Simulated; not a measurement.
A plane-wave DFT run (scalar-relativistic PAW potentials unless the input names others): input and command.

```yaml
crystal:
  lattice:
    - [0.0, 2.64775185, 2.64775185]
    - [2.64775185, 0.0, 2.64775185]
    - [2.64775185, 2.64775185, 0.0]
  atoms:
    - { symbol: Sc, position: [0.0, 0.0, 0.0] }
    - { symbol: As, position: [0.5, 0.5, 0.5] }
kpoints:
  mp_grid: { grid: [21, 21, 21] }
hamiltonian:
  xc: pbe
scf:
  occupations: { method: gaussian, width: 0.1 }
output:
  forces: true
  eigenvalues: true
  stress: true
```

```bash
dft run input.yaml --threads 1 --pin off --max-ram 1331MiB --backend cpu --events-out ev --progress --plain --runs-dir out
```

Abridged log:
```
Basis set: ecut = 420 eV, 725 PW (Γ), exchange–correlation on 54×54×54 points (8 copies of the dense FFT grid, shifted against one another)
Bands: 17, of which v1, the nominal top of the filled ones, is band 13 counted from 1 (12 counted from 0)
Symmetry: 48 space group operations
k-points: 286 of 9261
SCF iter   1: F=—  HF=-6994.580096 eV  |F-HF|=—  |Δ(HF+E_count)|=         —  Δρ=7.21e-4  dr2=1.53e-4  ethr=1.77e-3  ⟨swp⟩=4.8  Hψ=20268  notcnv=0
SCF iter   2: F=—  HF=-6994.579677 eV  |F-HF|=—  |Δ(HF+E_count)|=   4.19e-4  Δρ=4.61e-4  dr2=5.89e-5  ethr=5.89e-7  ⟨swp⟩=2.0  Hψ=10560  notcnv=0
SCF iter   3: F=—  HF=-6994.579695 eV  |F-HF|=—  |Δ(HF+E_count)|=   1.82e-5  Δρ=2.65e-4  dr2=2.72e-5  ethr=2.26e-7  ⟨swp⟩=2.0  Hψ=6651  notcnv=0
SCF iter   4: F=—  HF=-6994.579701 eV  |F-HF|=—  |Δ(HF+E_count)|=   6.01e-6  Δρ=7.81e-5  dr2=2.48e-6  ethr=1.05e-7  ⟨swp⟩=2.3  Hψ=6817  notcnv=0
SCF iter   5: F=—  HF=-6994.579699 eV  |F-HF|=—  |Δ(HF+E_count)|=   1.64e-6  Δρ=2.86e-5  dr2=1.79e-7  ethr=9.54e-9  ⟨swp⟩=2.0  Hψ=8286  notcnv=0
SCF iter   6: F=-6994.579700 eV  HF=-6994.579700 eV  |F-HF|=1.82e-8  |Δ(HF+E_count)|=   5.97e-8  Δρ=5.17e-6  dr2=1.18e-8  ethr=3.85e-10  ⟨swp⟩=5.0  Hψ=20692  notcnv=0
SCF 1 converged in 6 iterations: F = -6994.579700 eV  dr2 = 1.18e-8
SCF converged after 6 iterations
Free energy (F): -6994.579700 eV
Harris-Foulkes:  -6994.579700 eV  (|F-HF|=1.82e-8)
Internal energy: -6994.578214 eV  (E = F + TS)
E sigma→0 (E₀):  -6994.578957 eV
Entropy (-TS):   -0.001485 eV (-0.743 meV/atom)
Fermi energy:    12.411318 eV
--- Forces (eV/Å), atoms counted from 1 ---
  atom   1  Sc     0.00000000     0.00000000     0.00000000
  atom   2  As     0.00000000     0.00000000     0.00000000
--- Stress (GPa, compression-positive) ---
       10.989739       0.000000       0.000000
        0.000000      10.989739       0.000000
        0.000000       0.000000      10.989739
  P = ⅓ Tr σ = 10.9897 GPa (109.897 kbar)
```

Apart from outputs and empty bands, the input differs from a reference run on usual settings in hamiltonian.xc: "pbesol" → "pbe"; kpoints.mp_grid.grid: [14, 14, 14] → [21, 21, 21]; basis.ecutwfc: 420 → not typed. The reference, at the same geometry (not necessarily relaxed), gave pressure 6.77 GPa, largest force 0.000 eV/Å, no gap on the mesh. This run converged in 6 SCF iterations (reference: 6) with a total energy on another zero, pressure 10.99 GPa, largest force 0.000 eV/Å, no gap on the mesh.

Cost: of two timed runs behind this (inputs of 2 atoms), the shorter took 12 s of wall time and the longer 24 s, on one thread (processor not recorded). Among them: PBEsol single point, 12 s. The program was a development build.
